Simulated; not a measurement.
# LaAl2Ge2 (P-3m1): response to moved atoms and strain

Aim: move atoms of LaAl2Ge2 (P-3m1) or strain its cell, and read the forces, the stress and the rise in energy.

Method: DFT PBE with spin–orbit coupling, plane waves, PAW.

2 further runs of the same task are left out: 1 that didn't finish, 1 set aside as unsound or not needed.

### 1 The system as given

Symmetry: P-3m1, No. 164, trigonal system. The conventional cell has a = 4.321 Å, b = 4.321 Å, c = 7.034 Å, α = 90.00°, β = 90.00°, γ = 120.00°. La (site symmetry -3m) has 6 Ge at 3.14 Å and 6 Al at 3.56 Å as nearest neighbours. Al (site symmetry 3m) has 4 Ge at 2.58 to 2.59 Å as nearest neighbours. Ge (site symmetry 3m) has 4 Al at 2.58 to 2.59 Å as nearest neighbours.

As a file:

```cif
data_structure
_symmetry_space_group_name_H-M 'P 1'
_symmetry_Int_Tables_number 1
_cell_length_a 4.3213
_cell_length_b 4.3213
_cell_length_c 7.0337
_cell_angle_alpha 90.000
_cell_angle_beta 90.000
_cell_angle_gamma 120.000
_cell_volume 113.75
loop_
_atom_site_label
_atom_site_type_symbol
_atom_site_fract_x
_atom_site_fract_y
_atom_site_fract_z
_atom_site_occupancy
La1 La 0.00000 0.00000 0.00000 1
Al1 Al 0.33333 0.66667 0.63825 1
Al2 Al 0.66667 0.33333 0.36175 1
Ge1 Ge 0.33333 0.66667 0.26997 1
Ge2 Ge 0.66667 0.33333 0.73003 1
```

This cell comes from an earlier session at PBE with spin–orbit coupling: 22.749 Å³/atom at 0.08 GPa, on a 8×8×4 mesh.

The changes: atom 4 (Ge) moved 0.12 Å along y; strain e2 = +0.02, atoms carried along.

### 2 Atom 4 (Ge) moved 0.12 Å along y

input.yaml

```yaml
crystal:
  lattice:
    - [4.3212575505, 0.0, 0.0]
    - [-2.1606287753, 3.742318815, 0.0]
    - [0.0, 0.0, 7.033702656]
  atoms:
    - { symbol: La, position: [0.0, 0.0, 0.0] }
    - { symbol: Al, position: [0.3333333333, 0.6666666667, 0.6382525777] }
    - { symbol: Al, position: [0.6666666667, 0.3333333333, 0.3617474223] }
    - { symbol: Ge, position: [0.3493661737, 0.6987323473, 0.2699664948] }
    - { symbol: Ge, position: [0.6666666667, 0.3333333333, 0.7300335052] }
basis:
  ecutwfc: 420
  ecutrho_ratio: 4
kpoints:
  mp_grid: { grid: [8, 8, 4] }
hamiltonian:
  xc: pbe
scf:
  occupations: { method: gaussian, width: 0.05 }
output:
  forces: true
  stress: true
  eigenvalues: true
  populations: true
  hubbard: { sites: [{ species: La, l: f }] }
  write_density: true
  write_potential: true
  elf: true
  volumetric_format: npy
magnetization:
  noncollinear: true
  spin_orbit: true
```

Started as:

```bash
dft run input.yaml --threads 4 --pin off --max-ram 8192MiB --backend cpu --events-out ev --progress --plain --runs-dir out
```

The runs that follow: Strain e2 = +0.02, atoms carried along.

What does the calculation give? Wanted: for each run, change; change of free energy; largest force; largest change of stress.

As calculated:

| change | change of free energy (meV/atom) | largest force (eV/Å) | largest change of stress (GPa) |
| --- | --- | --- | --- |
| atom 4 (Ge) moved 0.12 Å along y | 11.27 | 0.972 | 1.17 |
| strain e2 = +0.02, atoms carried along | 2.68 | 0.093 | 2.01 |

Moving atom 4 by 0.12 Å meets a restoring force of 0.971 eV/Å along the move, a force constant of about 8.1 eV/Å². The strain e2 = +0.02 changes that stress component by -2.01 GPa (compression positive), a ratio of 100 GPa; that is a secant over a finite strain with the atoms carried along, not the elastic constant. No change lowers the energy by more than 0.5 meV/atom; other distortions weren't tried.

Time and hardware: 3 timed runs behind this (inputs of 5 atoms) needed 40 s to 2.7 min of wall time each, on 4 threads of Arm Neoverse V1. The hosts were shared with other jobs. The program was a development build.
